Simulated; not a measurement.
# SiC: how well frozen cores do

The same cell of SiC is computed with LAPW, all electrons, frozen-core PAW and all-electron PAW on datasets made for the crystal, to set the results side by side.

Method: DFT PBE, scalar-relativistic.

1 further run of the same task is left out (set aside as unsound or not needed).

## Step 1: The starting structure

The structure is hexagonal, space group P6_3mc (No. 186). Conventional cell: a = 3.092 Å, b = 3.092 Å, c = 5.074 Å, α = 90.00°, β = 90.00°, γ = 120.00°. Around Si (site symmetry 3m) lie 4 C at 1.89 to 1.91 Å. Around C (site symmetry 3m) lie 4 Si at 1.89 to 1.91 Å.

Coordinates:

```cif
data_structure
_symmetry_space_group_name_H-M 'P6_3mc'
_symmetry_Int_Tables_number 186
_cell_length_a 3.0920
_cell_length_b 3.0920
_cell_length_c 5.0743
_cell_angle_alpha 90.000
_cell_angle_beta 90.000
_cell_angle_gamma 120.000
_cell_volume 42.01
loop_
_atom_site_label
_atom_site_type_symbol
_atom_site_symmetry_multiplicity
_atom_site_Wyckoff_symbol
_atom_site_fract_x
_atom_site_fract_y
_atom_site_fract_z
_atom_site_occupancy
Si1 Si 2 b 0.33333 0.66667 0.00008 1
C1 C 2 b 0.33333 0.66667 0.37592 1
```

The file gives the conventional cell by its symmetry; the runs use the cell typed in the input.

The cell was relaxed by PAW from a hypothetical start (wurtzite type); it needn't be the stable phase of this composition.

Atoms are numbered in the order of the input: Si1, Si2, C3, C4.

## Step 2: LAPW, all electrons

File input.yaml:

```yaml
crystal:
  lattice:
    - [3.0919694552, 0.0, 0.0]
    - [-1.5459847276, 2.6777240959, 0.0]
    - [0.0, 0.0, 5.0743260569]
  atoms:
    - { symbol: Si, position: [0.3333333333, 0.6666666667, 8.10694e-05] }
    - { symbol: Si, position: [0.6666666667, 0.3333333333, 0.5000810694] }
    - { symbol: C, position: [0.3333333333, 0.6666666667, 0.3759189306] }
    - { symbol: C, position: [0.6666666667, 0.3333333333, 0.8759189306] }
kpoints:
  mp_grid: { grid: [13, 13, 7] }
  band_path:
    path:
      - [0.0, 0.0, 0.0]
      - [0.5, 0.0, 0.0]
      - [0.3333333333, 0.3333333333, 0.0]
      - [0.0, 0.0, 0.0]
      - [0.0, 0.0, 0.5]
      - [0.5, 0.0, 0.5]
      - [0.3333333333, 0.3333333333, 0.5]
      - [0.0, 0.0, 0.5]
      - [0.5, 0.0, 0.5]
    npoints: 8
scf:
  occupations: { method: fermi_dirac, width: 0.08 }
hamiltonian:
  xc: pbe
  pseudopotentials: { kind: all_electron, lapw: { basis_error: 0.001 } }
output:
  forces: true
  stress: true
  eigenvalues: true
  fatbands: true
  populations: true
  dos: { projected: true, de: 0.2, e_range: [-14, 8] }
```

## Step 3: Frozen-core PAW

input.yaml, as its differences from that of step 2:

```diff
@@ -28,3 +28,3 @@
   xc: pbe
-  pseudopotentials: { kind: all_electron, lapw: { basis_error: 0.001 } }
+  pseudopotentials: { kind: paw }
 output:
@@ -33,4 +33,5 @@
   eigenvalues: true
-  fatbands: true
+  efg: { contact_densities: true }
   populations: true
+  bader: true
   dos: { projected: true, de: 0.2, e_range: [-14, 8] }
```

## Step 4: All-electron PAW on datasets made for the crystal

input.yaml, as its differences from that of step 3:

```diff
@@ -28,3 +28,3 @@
   xc: pbe
-  pseudopotentials: { kind: paw }
+  pseudopotentials: { kind: all_electron, datasets: crystal }
 output:
@@ -34,4 +34 @@
   efg: { contact_densities: true }
-  populations: true
-  bader: true
-  dos: { projected: true, de: 0.2, e_range: [-14, 8] }
```

(Steps that only read results are left out.)

Q: Predict the outcome of this session. Wanted: pressure; gap; Bader charges.

The runs gave:

| quantity | value |
| --- | --- |
| pressure | LAPW 0.02, PAW 0.00, crystal datasets 0.01 GPa |
| gap (LAPW) | 2.31 eV, indirect from Γ to K |
| Bader charges (PAW) | Si1 +2.76, C3 -2.76 e |

**Reading.** The pressure is within half a GPa of zero, so the volume is close to equilibrium at this level. The gap is 2.31 eV, indirect from Γ to K. It is the Kohn-Sham gap of a semilocal functional, which mostly lies below the gap found in experiment. The top eV of the valence band is mostly C 2p (85 % of the projected weight). The projection holds only the free atom's occupied shells (Si 3s, Si 3p, C 2s, C 2p in this range). The field gradient at Si1, the largest by crystal datasets, is 0.31 by PAW and 0.30 by crystal datasets (10²¹ V/m²), within 5 %. In pressure, PAW differs from LAPW by -0.02 GPa and less than 0.01 eV in the gap. The price, with the outputs that each input asks for: 63 s for LAPW against 39 s for PAW, about 1.6 to one.

**Sources of the measured values.**

The hexagonal space group P6₃mc covers several stackings of SiC, so each value below belongs to the polytype named.

For 6H at 292 K, polarised infrared reflectance puts the E1(TO) mode at 797.5 cm⁻¹ and the LO mode for E ⊥ c at a wavelength of 10.26 µm [2]. The TO value is a one-oscillator fit to a gray crystal, with reflectance scaled to a 97% maximum; the colour is linked to impurities that should not affect the main band [2].

For E ∥ c, A1(TO) is fitted at 787.8 cm⁻¹; its position is hard to constrain but clearly below that for E ⊥ c [2]. The corresponding A1(LO) is 966.9 cm⁻¹ with one oscillator and 968.9 cm⁻¹ with four [2]. Compiled 6H dielectric constants along c are 10.03 (static) and 6.70 (high-frequency) [3]. Their ratio, about 1.5, matches the squared LO/TO frequency ratio; this is a consistency check rather than independent support, since static constants of SiC are commonly derived from phonon frequencies by this very relation.

The four-oscillator fit adds weak features at 836.0 (broad), 883.7 and 888.5 cm⁻¹; the source suggests that impurities are connected with the strength of the folded modes [2]. A synthetic moissanite gem shows a further weak mode at 970.0 cm⁻¹ for E ⊥ c, which the source finds consistent with zone folding [2].

Hard X-ray photoemission from n-type 4H wafers, through about 10 nm of annealed SiO₂ on the Si face, gives C 1s at 282.7 eV, alike for four annealing atmospheres [6]. For the N₂-annealed sample, Si 1s lies at 1840.5 ± 0.1 eV, and Si 2s at 151.8 and 151.9 ± 0.1 eV with 6 and 4 keV photons [6]. These energies depend on the Fermi level, so splittings compare better with theory than absolute positions.

Compiled 6H bond lengths are 1.886 Å (three bonds) and 1.894 Å (along the stacking axis) [7]. Compiled cyclotron-resonance masses for 6H are 0.66 ± 0.02 (perpendicular) and 1.85 ± 0.03 m₀ (parallel) for holes, and 0.48 ± 0.02 m₀ for electrons (perpendicular) [8].

The compiled 6H indirect gap, 3.02 eV, is labelled room temperature [4] but matches the known low-temperature excitonic gap. Zero-point motion and exciton binding both place such an edge below a static quasiparticle gap.

Raman lines of a natural 6H grain from siliceous breccia include A1(LO) at 963.0 ± 0.3 cm⁻¹, below both infrared results, and E2(TO) at 762.0 and 783.0 ± 0.3 cm⁻¹ [1]. The E2 lines are unusual, lying some 5 cm⁻¹ below their customary positions.

Several compiled values are doubtful. The 4H c axis of 10.053 Å [3] is roughly 0.3% short. The 6H expansion along a, 4.3 × 10⁻⁶ /K [5], is too high for room temperature, where about 3 × 10⁻⁶ /K is usual. The 4H exciton binding energy of 35 meV [9] compares with a usual 20 meV. The 6H "optical phonon energy" of 0.104 eV [10] falls between the zone-centre TO and LO energies and represents neither.

Sources

[1] "Insight into the structural, elastic and electronic properties of a new orthorhombic 6O-SiC polytype" (2020, doi:10.1038/s41598-020-64415-4)
[2] "Optical properties of silicon carbide for astrophysical applications I. New laboratory infrared reflectance spectra and optical constants" (2008, arXiv:0803.1210)
[3] a printed reference work, on basic parameters of silicon carbide polytypes
[4] a printed reference work, on semiconductor band gaps, excitons and lattice parameters
[5] a printed reference work, on material properties of III-nitride semiconductors and SiC
[6] "Effects of nitridation on SiC/SiO$_2$ structures studied by hard X-ray photoelectron spectroscopy" (2019, arXiv:1912.06592)
[7] a printed reference work, on structural, mechanical and thermal properties of silicon carbide polytypes
[8] a printed reference work, on effective masses and transport in group IV semiconductors
[9] a printed reference work, on zinc oxide ultraviolet photodetectors and wide-gap semiconductors
[10] a printed reference work, on MESFET devices and semiconductor material properties

Timing: 3 timed runs behind this (inputs of 4 atoms) needed 29 to 63 s of wall time each, on one thread (processor not recorded). The program was a development build.
